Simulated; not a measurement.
A plane-wave run on NaCO2

The input, for the program (plane waves, PAW):

```yaml
crystal:
  lattice:
    - [3.489036, 0.0, 0.0]
    - [0.0, 5.267019, 0.0]
    - [-0.564018, 0.0, 10.428079]
  atoms:
    - { symbol: Na, position: [0.30441, 0.0586, 0.35424] }
    - { symbol: Na, position: [0.69559, 0.5586, 0.14576] }
    - { symbol: Na, position: [0.69559, 0.9414, 0.64576] }
    - { symbol: Na, position: [0.30441, 0.4414, 0.85424] }
    - { symbol: C, position: [0.115, 0.0403, 0.06361] }
    - { symbol: C, position: [0.885, 0.5403, 0.43639] }
    - { symbol: C, position: [0.885, 0.9597, 0.93639] }
    - { symbol: C, position: [0.115, 0.4597, 0.56361] }
    - { symbol: O, position: [0.1595, 0.88059, 0.15156] }
    - { symbol: O, position: [0.8405, 0.38059, 0.34844] }
    - { symbol: O, position: [0.8405, 0.11941, 0.84844] }
    - { symbol: O, position: [0.1595, 0.61941, 0.65156] }
    - { symbol: O, position: [0.229, 0.26611, 0.06872] }
    - { symbol: O, position: [0.771, 0.76611, 0.43128] }
    - { symbol: O, position: [0.771, 0.73389, 0.93128] }
    - { symbol: O, position: [0.229, 0.23389, 0.56872] }
  symmetry: { tolerance: 0.0003 }
kpoints:
  mp_grid: { grid: [7, 5, 3], shift: [0, 0, 0] }
magnetization:
  spin_polarized: false
scf:
  occupations: { method: fermi_dirac }
  lower_state_search: "off"
  max_iter: 200
hamiltonian:
  pseudopotentials: { kind: paw }
  xc: pbe
basis:
  ecutwfc: 420
  fft_grid_basis: typed
output:
  forces: true
  stress: true
  eigenvalues: true
  bader: true
  populations: true
  elf: true
  write_potential: true
  volumetric_format: npy
  dos:
    e_range: [-12, 8]
    de: 0.05
    projected: { site_lists: { C: [C], Na: [Na], O: [O] } }
checkpoint:
  read: saved_state
```

The run starts from an earlier solution of this cell. 

Excerpt of what it printed:

```
Pseudopotentials: kind: paw
Pseudopotential: Na, paw, valence charge 9, recommended cutoff 420 eV (normal), Na.paw
Pseudopotential: C, paw, valence charge 4, recommended cutoff 420 eV (normal), C.paw
Pseudopotential: O, paw, valence charge 6, recommended cutoff 420 eV (normal), O.paw
Functional definition: PBE
  exchange = pbe_x(kappa = kappa, mu = beta*pi^2/3)
  correlation = pbe_c(beta = beta)
Crystal: 16 atoms, lattice volume = 191.635 Å³
Basis set: ecut = 420 eV, 3755 PW (Γ), exchange–correlation on 48×72×144 points (8 copies of the dense FFT grid, shifted against one another)
Bands: 66, of which v1, the nominal top of the filled ones, is band 50 counted from 1 (49 counted from 0)
Symmetry: 4 space group operations
Space group: P21/c (ITA 14), of the structure as read, at distance tolerance 1.7e-3 Å
k-points: 33 of 105
Initial density: read from a saved state, or passed on in memory by an earlier SCF of this step, an earlier step, the calling program or the single point that the run made first
Functional: x = pbe(κ = 0.804, μ = 0.2195), c = pbe(β = 0.0667)
SCF iter   1: F=—  Δρ=7.71e-4  dr2=2.95e-4
SCF iter   2: F=—  Δρ=4.08e-4  dr2=7.34e-5
SCF iter   3: F=—  Δρ=2.00e-4  dr2=2.17e-5
SCF iter   4: F=—  Δρ=3.11e-5  dr2=1.05e-6
SCF iter   5: F=—  Δρ=1.71e-5  dr2=1.67e-7
SCF iter   6: F=-11493.7683 eV  Δρ=4.11e-6  dr2=1.15e-8
Free energy (F): -11493.7683 eV
Harris-Foulkes:  -11493.7683 eV  (|F-HF|=1.31e-7)
Internal energy: -11493.7683 eV  (E = F + TS)
E sigma→0 (E₀):  -11493.7683 eV
Entropy (-TS):    0.0000 eV (-0.000 meV/atom)
Fermi energy:    4.4866 eV
--- Forces (eV/Å), atoms counted from 1 ---
  atom   1  Na     0.0102    -0.0264     0.0603
  atom   2  Na    -0.0102    -0.0264    -0.0603
  atom   3  Na    -0.0102     0.0264    -0.0603
  atom   4  Na     0.0102     0.0264     0.0603
  atom   5  C     -0.4023     0.4867    -0.4657
  atom   6  C      0.4023     0.4867     0.4657
  atom   7  C      0.4023    -0.4867     0.4657
  atom   8  C     -0.4023    -0.4867    -0.4657
  atom   9  O      0.1281    -0.7822     0.6029
  atom  10  O     -0.1281    -0.7822    -0.6029
  atom  11  O     -0.1281     0.7822    -0.6029
  atom  12  O      0.1281     0.7822     0.6029
  atom  13  O      0.3389     0.7138     0.0289
  atom  14  O     -0.3389     0.7138    -0.0289
  atom  15  O     -0.3389    -0.7138    -0.0289
  atom  16  O      0.3389    -0.7138     0.0289
--- Stress (GPa, compression-positive) ---
        1.7132       0.0000       0.5198
        0.0000       6.1945       0.0000
        0.5198       0.0000       3.5342
  P = ⅓ Tr σ = 3.8140 GPa (38.140 kbar)
--- Löwdin populations: 16 sites ---
  site symbol       q [e]
     0     Na      8.2352
     1     Na      8.2352
     2     Na      8.2352
     3     Na      8.2352
     4      C      3.5080
     5      C      3.5080
     6      C      3.5080
     7      C      3.5080
     8      O      6.5398
     9      O      6.5398
    10      O      6.5398
    11      O      6.5398
    12      O      6.5445
    13      O      6.5445
    14      O      6.5445
    15      O      6.5445
  spilling = 0.0069 (of n_electrons = 100.0000)
--- Bader charges: 16 sites ---
  site symbol  charge [e]  shift [e]
     0     Na      0.8863     0.0005
     1     Na      0.8863     0.0005
     2     Na      0.8863     0.0005
     3     Na      0.8863     0.0005
     4      C      1.6575     0.0070
     5      C      1.6575     0.0070
     6      C      1.6575     0.0070
     7      C      1.6575     0.0070
     8      O     -1.2739     0.0038
     9      O     -1.2739     0.0038
    10      O     -1.2739     0.0038
    11      O     -1.2739     0.0038
    12      O     -1.2698     0.0037
    13      O     -1.2698     0.0037
    14      O     -1.2698     0.0037
    15      O     -1.2698     0.0037
```

Absolute energies hang on the potentials; compare differences alone.

Origin: a database entry at a rescaled volume.

Cost: the run behind this (16 atoms in its input) took 2.7 min of wall time on one thread (processor not recorded). The program was a development build.
